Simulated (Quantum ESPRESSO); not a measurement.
**CeO2 under changes of volume**

One of the cells (13.175 Å³/atom); the others are scaled copies at fixed shape and fractional positions:

```xyz
3
Lattice="0.0000 2.7037 2.7037 2.7037 0.0000 2.7037 2.7037 2.7037 0.0000" Properties=species:S:1:pos:R:3 pbc="T T T"
Ce    0.0000    0.0000    0.0000
O     4.0555    4.0555    4.0555
O     1.3518    1.3518    1.3518
```

| Item | Value |
| --- | --- |
| Program | Quantum ESPRESSO 7.5 |
| Functional | rev-vdW-DF2 |
| Potentials or basis | SSSP 1.3 efficiency PBE |
| Cutoff | 748 eV |
| Density cutoff | 5987 eV |
| k mesh | 6 × 6 × 6 |
| Occupations | fermi-dirac, width 0.05 eV |
| Spin | collinear spin, ferromagnetic start |
| Starting moments | [1.0, 0.0, 0.0] μB |

| volume (Å³/atom) | energy over the lowest point (meV/atom) | pressure (GPa) | gap on the mesh (eV) |
| --- | --- | --- | --- |
| 12.385 | 57.76 | 18.2 | 2.22 |
| 12.648 | 31.89 | 13.0 | 2.16 |
| 12.912 | ? | ? | ? |
| 13.175 | 3.80 | 4.1 | 2.03 |
| 13.439 | 0.00 | 0.3 | 1.97 |
| 13.702 | 2.12 | -3.1 | 1.92 |
| 13.966 | 9.54 | -6.1 | 1.86 |

What does the run at 12.912 Å³/atom give?

Energy over the lowest point 14.20 meV/atom; pressure 8.3 GPa; gap on the mesh 2.09 eV.

Worked out: A Birch-Murnaghan fit of order 3 (a polynomial in V^(-2/3)) to the other rows has its minimum at 13.47 Å³/atom with B0 = V·E''(V) = 181 GPa and B' = 4.6. It gives 14.14 meV/atom at 12.912 Å³/atom, against the run's 14.20, and -dE/dV = 8.5 GPa, against 8.3. A straight line through the other rows of the gap, of slope -3.01 eV per unit of ln V, gives 2.09 eV, against the run's 2.09.

Energies are extrapolated to zero smearing.

Caveats: the potentials were made for another functional, which shifts forces and pressure; the magnetic or orbital state may not be the lowest; spin-orbit coupling is left out, which moves the levels of the heavy elements; without U or exact exchange the f levels are misplaced, which can shift volumes.

A mesh can miss the band edges.

Time and hardware: 7 timed runs behind this (rev-vdW-DF2 single point; inputs of 3 atoms) took 2.6 to 3.6 min of wall time each (median 2.8 min), on one thread of Arm Neoverse V1. Launch command: `OMP_NUM_THREADS=1 pw.x -in pw.in > pw.out`. The hosts were shared, so the times are rough.
